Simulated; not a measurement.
Input of a run:

Contents of input.yaml:

```yaml
crystal:
  lattice:
    - [-1.9008, 1.9008, 3.3893]
    - [1.9008, -1.9008, 3.3893]
    - [1.9008, 1.9008, -3.3893]
  atoms:
    - { symbol: Ba, position: [0.0, 0.0, 0.0] }
    - { symbol: O, position: [0.6093, 0.6093, 0.0] }
    - { symbol: O, position: [0.3907, 0.3907, 0.0] }
hamiltonian:
  xc: lda
  pseudopotentials: { kind: paw }
kpoints:
  mp_grid: { grid: [10, 10, 10] }
scf:
  occupations: { method: gaussian, width: 0.02 }
output:
  forces: true
  stress: true
  eigenvalues: true
  write_density: true
  write_potential: true
  elf: true
  volumetric_format: npy
```

Potentials or basis: built-in PAW.

The run is started by

```sh
$ dft run input.yaml --threads 2 --pin off --max-ram 5632MiB --backend cpu --events-out ev --progress --plain --runs-dir out
```

**Question.** Estimate the band gap on the k mesh.

**Answer.** 2.05 eV, direct.

**Question.** What does it give for the largest force?

**Answer.** 0.576 eV/Å.

**Question.** Estimate the pressure.

**Answer.** -5.2 GPa.

Forces on the atoms (eV/Å):
```
Ba   0.000  0.000  0.000
O    0.000  0.000 -0.576
O    0.000  0.000  0.576
```

Caveat: the pressure holds a Pulay correction of +0.7 GPa for the finite cutoff; spin-orbit coupling is left out, which moves the levels of the heavy elements; the PAW data sets come from PBE, with cores solved anew for the run's functional, which leaves a small shift of forces and pressure. A k mesh can miss the band edges.

The LDA single point behind this (3 atoms in its input) took 2.4 s on 2 threads of Arm Neoverse V2, with a peak memory of 0.35 GiB. The host was shared, so the time is rough. The program was a development build.
